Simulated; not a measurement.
**CeI4O12: field gradients at two levels of theory**

Cell: an entry of the Crystallography Open Database (COD), its atoms then relaxed with PBE in this cell.

Space group P4_2/n:1 (No. 86); a = 9.9000, c = 5.3200 Å.

| site | Wyckoff | site symmetry | x | y | z |
| --- | --- | --- | --- | --- | --- |
| Ce | 2b | -4.. | 0.0000 | 0.0000 | 0.5000 |
| I | 8g | 1 | 0.2764 | 0.9967 | 0.0344 |
| O11 | 8g | 1 | 0.1956 | 0.9119 | 0.3032 |
| O19 | 8g | 1 | 0.1527 | 0.9228 | 0.8079 |
| O27 | 8g | 1 | 0.4124 | 0.8761 | 0.9893 |

One atom of each set is listed.

First run. Level of theory: DFT, PBE, plane waves and PAW, scalar-relativistic, 420 eV cutoff, Γ-centred 2×2×4 k-points, Fermi–Dirac smearing 0.02 eV.

```csv
site,V_zz (10²¹ V/m²),η
Ce,-5.17,0.00
I,-50.6,0.28
O11,14.54,0.18
O19,13.56,0.18
O27,13.69,0.47
```

Second run. The same atoms and settings, except that the gradients are read without the response of the frozen cores to their surroundings (frozen_core: stored), which the first run includes.

Problem. What does the second run give?

Solution. 

```
site   V_zz     η  change of V_zz
  Ce  -5.23  0.00           -0.06
   I  -49.0  0.27           +1.54
 O11  14.93  0.18           +0.39
 O19  13.92  0.18           +0.36
 O27  14.06  0.47           +0.37
```

The largest change of V_zz is on I, from -50.6 to -49.0. In per cent, |V_zz| changes by +1 on Ce, -3 on I, +3 on O (all sites that start above 0.5).

Without spin–orbit coupling the gradients at and beside Ce and I can be off by some per cent, at some sites by more. The database positions were far from equilibrium, so the relaxed structure may not be the compound's real one.

Cost: of two timed runs behind this (inputs of 34 atoms), the shorter needed 2.7 min of wall time and the longer 12 min, on one thread of Arm Neoverse V2. Launch command: `dft run input.yaml --threads 1 --pin off --max-ram 3072MiB --backend cpu --events-out ev --progress --plain --runs-dir out`. The hosts were shared, so the times are rough. The program was a development build.
